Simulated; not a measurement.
input.yaml

```yaml
crystal:
  lattice:
    - [4.6821448822, 0.0, 0.0]
    - [-2.3410724411, 4.0548564122, 0.0]
    - [0.0, 0.0, 5.74831808]
  atoms:
    - { symbol: Ba, position: [0.0, 0.0, 0.5017831244] }
    - { symbol: Sn, position: [0.6666666667, 0.3333333333, 0.8828886973] }
    - { symbol: Sn, position: [0.3333333333, 0.6666666667, 0.1153281783] }
basis:
  ecutwfc: 420
kpoints:
  mp_grid: { grid: [12, 12, 8] }
hamiltonian:
  xc: pbesol
scf:
  occupations: { method: gaussian, width: 0.1 }
output:
  forces: true
  stress: true
  eigenvalues: true
```

It can be run as
```bash
dft run input.yaml --threads 1 --pin off --backend cpu --events-out ev --progress --plain --runs-dir out  # memory cap (--max-ram) not shown
```

Computed with DFT PBEsol, scalar-relativistic, plane waves, PAW.

Part of what the program printed, abridged:

```
Pseudopotentials: kind: paw
Pseudopotential: Ba, paw, valence charge 10, recommended cutoff 420 eV (normal)
Pseudopotential: Sn, paw, valence charge 14, recommended cutoff 420 eV (normal)
Functional definition: PBEsol
Crystal: 3 atoms, lattice volume = 109.134 Å³
Basis set: ecut = 420 eV, 2149 PW (Γ), exchange–correlation on 64×64×80 points (8 copies of the dense FFT grid, shifted against one another)
Bands: 23, of which v1, the nominal top of the filled ones, is band 19 counted from 1 (18 counted from 0)
Symmetry: 6 space group operations
Space group: P3m1 (ITA 156), of the structure as read, at distance tolerance 4.8e-5 Å
k-points: 131 of 1152 (time reversal used)
Initial density: superposition of atomic densities (neutral atoms: chi_scale 0, normalization atom), corrected by the library's trained network
Initial wavefunctions: pseudopotential atomic-orbital guess
Functional: x = pbesol(κ = 0.804, μ = 0.12345679), c = pbesol(β = 0.046)
SCF iter   1: F=—  HF=-17763.976005 eV  |F-HF|=—  |Δ(HF+E_count)|=         —  Δρ=2.81e-3  dr2=1.25e-2  ethr=1.77e-3  ⟨swp⟩=7.7  Hψ=16207  notcnv=0
SCF iter   2: F=—  HF=-17763.972086 eV  |F-HF|=—  |Δ(HF+E_count)|=   3.92e-3  Δρ=1.73e-3  dr2=6.12e-3  ethr=3.30e-5  ⟨swp⟩=2.0  Hψ=4769  notcnv=0
SCF iter   3: F=—  HF=-17763.970904 eV  |F-HF|=—  |Δ(HF+E_count)|=   1.18e-3  Δρ=4.66e-4  dr2=2.69e-4  ethr=1.61e-5  ⟨swp⟩=3.0  Hψ=5003  notcnv=0
SCF iter   4: F=—  HF=-17763.970846 eV  |F-HF|=—  |Δ(HF+E_count)|=   5.75e-5  Δρ=2.89e-4  dr2=1.56e-4  ethr=7.09e-7  ⟨swp⟩=2.0  Hψ=5373  notcnv=0
SCF iter   5: F=—  HF=-17763.970785 eV  |F-HF|=—  |Δ(HF+E_count)|=   6.10e-5  Δρ=7.11e-5  dr2=1.23e-5  ethr=4.11e-7  ⟨swp⟩=2.0  Hψ=5371  notcnv=0
SCF iter   6: F=—  HF=-17763.970783 eV  |F-HF|=—  |Δ(HF+E_count)|=   2.63e-6  Δρ=2.18e-5  dr2=7.54e-7  ethr=3.23e-8  ⟨swp⟩=2.0  Hψ=5377  notcnv=0
SCF iter   7: F=—  HF=-17763.970783 eV  |F-HF|=—  |Δ(HF+E_count)|=   1.91e-7  Δρ=6.63e-6  dr2=1.10e-7  ethr=1.98e-9  ⟨swp⟩=2.0  Hψ=5375  notcnv=0
SCF iter   8: F=-17763.970783 eV  HF=-17763.970783 eV  |F-HF|=6.64e-9  |Δ(HF+E_count)|=   1.26e-8  Δρ=2.55e-6  dr2=1.80e-8  ethr=2.63e-10  ⟨swp⟩=6.7  Hψ=15227  notcnv=0
SCF 1 converged in 8 iterations: F = -17763.970783 eV  dr2 = 1.80e-8
SCF converged after 8 iterations
Free energy (F): -17763.970783 eV
Harris-Foulkes:  -17763.970783 eV  (|F-HF|=6.64e-9)
Internal energy: -17763.970201 eV  (E = F + TS)
E sigma→0 (E₀):  -17763.970492 eV
Entropy (-TS):   -0.000581 eV (-0.194 meV/atom)
Fermi energy:    8.766942 eV
--- Per-component energies (eV) ---
  E_band       = -277.331822
  E_kinetic    = 542.435955
  E_local      = -2595.284950  (includes V_loc(G=0)·N_el)
  E_nonlocal   = -2.825114
  E_hartree    = 1427.431782
  E_xc         = -924.711164
  E_vxc        = -328.752925  (∫ρ·V_xc dr)
  E_paw        = -13271.366036  (= ΣΔE_a)
  E_vpaw       = -747.765512  (= ΣTr[D̂ρ^β])
  E_aug_tail   = -0.000003  (compensation charges beyond the density's cutoff)
  E_ewald      = -2940.371785
  E_core_change = 0.721113  (= ΣΔE_core)
  E_smearing   = -0.000581  (= −TS)
--- Forces (eV/Å), atoms counted from 1 ---
  atom   1  Ba     0.00000000     0.00000000    -0.02900421
  atom   2  Sn     0.00000000     0.00000000     0.63720261
  atom   3  Sn     0.00000000     0.00000000    -0.60820506
--- Stress (GPa, compression-positive) ---
       -1.334992       0.000000       0.000000
        0.000000      -1.334992       0.000000
        0.000000       0.000000      -2.934430
  P = ⅓ Tr σ = -1.8681 GPa (-18.681 kbar)
--- Band table (eV; the first three rows and the last of 131) ---
  k-point 0: bands = ["-19.8267", "-12.8431", "-12.8431", "-12.7482", "-12.7482", "-12.6939", "-12.6327", "-12.6077", "-12.6077", "-12.5661", "-12.5661", "-5.1635", "-4.9140", "-4.9140", "-0.8548", "4.3145", "6.9365", "7.5748", "7.5748", "9.3378", "10.6684", "10.6684", "11.2410"]
  k-point 1: bands = ["-19.8266", "-12.8433", "-12.8433", "-12.7483", "-12.7483", "-12.6939", "-12.6326", "-12.6076", "-12.6076", "-12.5659", "-12.5659", "-5.1781", "-4.9137", "-4.9137", "-0.7914", "4.1103", "7.1493", "7.6311", "7.6311", "9.3626", "10.3028", "10.3028", "11.2740"]
  k-point 2: bands = ["-19.8264", "-12.8438", "-12.8438", "-12.7485", "-12.7485", "-12.6939", "-12.6323", "-12.6074", "-12.6074", "-12.5654", "-12.5654", "-5.2123", "-4.9130", "-4.9130", "-0.6297", "3.6815", "7.6195", "7.7925", "7.7925", "9.4324", "9.7481", "9.7481", "10.9881"]
  k-point 130: bands = ["-19.8081", "-12.8494", "-12.7423", "-12.7422", "-12.6936", "-12.6927", "-12.6923", "-12.6568", "-12.6093", "-12.6088", "-12.5589", "-5.1207", "-5.1181", "-5.1026", "1.3595", "1.3606", "5.9082", "6.7594", "6.7623", "9.5187", "10.6511", "10.6725", "12.0338"]
```

The run converged.

Time and hardware: the PBEsol single point behind this (3 atoms in its input) took 33 s (wall time) on one thread (processor not recorded). The program was a development build.
